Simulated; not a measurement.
## Symmetry broken, then relaxed in Hf$_{2}$Si

The calculation used DFT PBEsol, scalar-relativistic, plane waves, PAW. The runs took a 420 eV cutoff, a Γ-centred 8×8×8 mesh and Gaussian smearing (0.15 eV). Spin–orbit coupling is left out, which can shift energies with elements as heavy as these. No spin polarisation. Energies are free energies at this smearing, counted from the undisturbed cell; pressure is positive in compression.

Reference structure (relaxed at this level; it needn't be the usual structure):

```xyz
6
Lattice="-3.2553 3.2553 2.5716 3.2553 -3.2553 2.5716 3.2553 3.2553 -2.5716" Properties=species:S:1:pos:R:3 pbc="T T T"
Hf    1.0205    2.2348    2.5716
Hf    2.2348   -1.0205    2.5716
Hf    2.2348    1.0205    0.0000
Hf    1.0205    4.2759    0.0000
Si    0.0000    0.0000    3.8574
Si    0.0000    0.0000    1.2858
```

The atoms are displaced (Å, in the unstrained cell):

| atom | ux | uy | uz |
| --- | --- | --- | --- |
| Hf1 | 0.580 | 0.134 | -0.536 |
| Hf2 | 0.000 | -0.074 | 0.166 |
| Hf3 | -0.185 | 0.091 | 0.201 |
| Hf4 | 0.135 | -0.018 | -0.027 |
| Si5 | -0.403 | 0.047 | -0.181 |
| Si6 | -0.127 | -0.180 | 0.376 |

Cell and atoms are then relaxed.

Does the relaxation return to the undisturbed structure?

Yes (up to a choice of domain or origin): same space group and volume, and an energy 0.0 meV/atom from it. The disturbance itself cost 2149.0 meV/atom. The final space group reads I4/mcm (tolerance 0.05 Å) and the volume changes by 0.01 %.

Final structure:

```
Hf Si
1.0
    -3.25528    3.25528    2.57200
     3.25528   -3.25528    2.57201
     3.25528    3.25528   -2.57201
Hf Si
4 2
Direct
  0.84324 0.65676 0.50000
  0.34324 0.84324 0.18648
  0.15676 0.34323 0.50000
  0.65676 0.15676 0.81353
  0.75000 0.75000 0.00000
  0.25000 0.25001 0.00000
```

The relaxation, step by step (energy from the first step; small jumps at an unchanged geometry come where the plane waves are selected anew for the new cell):

| step | ΔE (meV/atom) | largest force component (eV/Å) | pressure (GPa) |
| --- | --- | --- | --- |
| 1 | 0.0 | 20.283 | 35.52 |
| 2 | -1260.2 | 8.688 | 14.38 |
| 3 | -1831.6 | 4.513 | 5.72 |
| 4 | -2066.6 | 1.853 | 2.53 |
| 5 | -2146.3 | 0.320 | 0.48 |
| 6 | -2148.9 | 0.008 | -0.01 |
| 7 | -2149.0 | 0.005 | -0.01 |
| 8 | -2149.0 | 0.005 | -0.07 |
| 9 | -2149.0 | 0.000 | 0.00 |
| 10 | -2149.0 | 0.000 | 0.00 |

Frames along the relaxation (Å, eV/Å):

```xyz
6
Lattice="-3.255 3.255 2.572 3.255 -3.255 2.572 3.255 3.255 -2.572" Properties=species:S:1:pos:R:3:forces:R:3 pbc="T T T" step=1
Hf    1.601    2.368    2.036  -19.036   -9.830   18.734
Hf    2.235   -1.094    2.738    0.142    0.546   -0.779
Hf    2.050    1.111    0.201    0.800   -5.521   -4.341
Hf    1.156    4.258   -0.027   -5.598    3.486   -1.968
Si   -0.403    0.047    3.677   20.283   10.490   -4.890
Si   -0.127   -0.180    1.662    3.409    0.829   -6.757
6
Lattice="-3.278 3.245 2.605 3.253 -3.262 2.594 3.294 3.278 -2.627" Properties=species:S:1:pos:R:3:forces:R:3 pbc="T T T" step=2
Hf    1.475    2.312    2.179   -8.436   -2.652    8.550
Hf    2.233   -1.092    2.749    0.165    0.555   -0.690
Hf    2.073    1.073    0.157    1.201   -3.143   -3.205
Hf    1.126    4.301   -0.064   -3.594    1.730   -0.768
Si   -0.295    0.084    3.709    8.688    2.761    0.581
Si   -0.101   -0.174    1.613    1.976    0.749   -4.467
6
Lattice="-3.275 3.188 2.634 3.225 -3.202 2.589 3.321 3.248 -2.653" Properties=species:S:1:pos:R:3:forces:R:3 pbc="T T T" step=3
Hf    1.319    2.300    2.305   -4.513   -1.526    4.042
Hf    2.229   -1.032    2.712   -0.075    0.313   -0.379
Hf    2.141    1.007    0.064    0.884   -1.216   -1.402
Hf    1.078    4.248   -0.042   -1.566    0.902   -0.524
Si   -0.209    0.049    3.785    4.385    0.787    0.538
Si   -0.067   -0.121    1.541    0.885    0.739   -2.276
6
Lattice="-3.276 3.200 2.625 3.232 -3.189 2.555 3.307 3.220 -2.611" Properties=species:S:1:pos:R:3:forces:R:3 pbc="T T T" step=4
Hf    1.151    2.278    2.405   -1.727   -0.918    1.853
Hf    2.224   -0.997    2.640    0.023    0.063   -0.364
Hf    2.211    0.977    0.017    0.155   -0.205   -0.362
Hf    1.044    4.250   -0.005   -0.401    0.116   -0.214
Si   -0.115    0.019    3.819    1.722    0.503    0.302
Si   -0.033   -0.053    1.441    0.229    0.440   -1.215
6
Lattice="-3.249 3.272 2.562 3.254 -3.270 2.564 3.241 3.262 -2.559" Properties=species:S:1:pos:R:3:forces:R:3 pbc="T T T" step=5
Hf    1.030    2.254    2.535   -0.234   -0.167    0.320
Hf    2.236   -1.030    2.571    0.027    0.002   -0.041
Hf    2.231    1.021    0.009   -0.050   -0.073   -0.088
Hf    1.009    4.299    0.000    0.005   -0.036    0.006
Si   -0.013   -0.004    3.841    0.281    0.184    0.001
Si    0.003   -0.009    1.305   -0.029    0.090   -0.197
6
Lattice="-3.254 3.255 2.579 3.252 -3.255 2.575 3.252 3.253 -2.578" Properties=species:S:1:pos:R:3:forces:R:3 pbc="T T T" step=6
Hf    1.018    2.234    2.576   -0.008   -0.004    0.002
Hf    2.231   -1.022    2.576    0.002    0.006    0.001
Hf    2.232    1.020   -0.001    0.003    0.001    0.002
Hf    1.019    4.275    0.000    0.002   -0.007   -0.002
Si   -0.002    0.000    3.865    0.003    0.003   -0.004
Si   -0.001    0.000    1.289   -0.001    0.001    0.001
6
Lattice="-3.256 3.256 2.571 3.257 -3.256 2.573 3.256 3.256 -2.572" Properties=species:S:1:pos:R:3:forces:R:3 pbc="T T T" step=7
Hf    1.021    2.235    2.572    0.004   -0.004    0.001
Hf    2.236   -1.021    2.572   -0.003   -0.005   -0.001
Hf    2.235    1.020    0.000   -0.003    0.004   -0.001
Hf    1.021    4.276    0.000    0.002    0.005    0.001
Si    0.001    0.000    3.858    0.000    0.000    0.001
Si    0.000    0.000    1.286    0.000    0.000   -0.001
6
Lattice="-3.256 3.256 2.571 3.257 -3.256 2.573 3.256 3.256 -2.572" Properties=species:S:1:pos:R:3:forces:R:3 pbc="T T T" step=8
Hf    1.021    2.235    2.572    0.004   -0.004    0.001
Hf    2.236   -1.021    2.572   -0.003   -0.005    0.000
Hf    2.235    1.020    0.000   -0.003    0.004   -0.001
Hf    1.021    4.276    0.000    0.002    0.005    0.001
Si    0.001    0.000    3.858    0.000    0.000    0.001
Si    0.000    0.000    1.286    0.000    0.000   -0.001
6
Lattice="-3.255 3.255 2.572 3.255 -3.255 2.572 3.255 3.255 -2.572" Properties=species:S:1:pos:R:3:forces:R:3 pbc="T T T" step=9
Hf    1.021    2.235    2.572    0.000    0.000    0.000
Hf    2.235   -1.021    2.572    0.000    0.000    0.000
Hf    2.235    1.021    0.000    0.000    0.000    0.000
Hf    1.021    4.276    0.000    0.000    0.000    0.000
Si    0.000    0.000    3.858    0.000    0.000    0.000
Si    0.000    0.000    1.286    0.000    0.000    0.000
6
Lattice="-3.255 3.255 2.572 3.255 -3.255 2.572 3.255 3.255 -2.572" Properties=species:S:1:pos:R:3:forces:R:3 pbc="T T T" step=10
Hf    1.021    2.235    2.572    0.000    0.000    0.000
Hf    2.235   -1.021    2.572    0.000    0.000    0.000
Hf    2.235    1.021    0.000    0.000    0.000    0.000
Hf    1.021    4.276    0.000    0.000    0.000    0.000
Si    0.000    0.000    3.858    0.000    0.000    0.000
Si    0.000    0.000    1.286    0.000    0.000    0.000
```

Cost: 3 runs of about 20 core-minutes in all, on Intel Xeon 6975P-C (Granite Rapids) (shared hosts).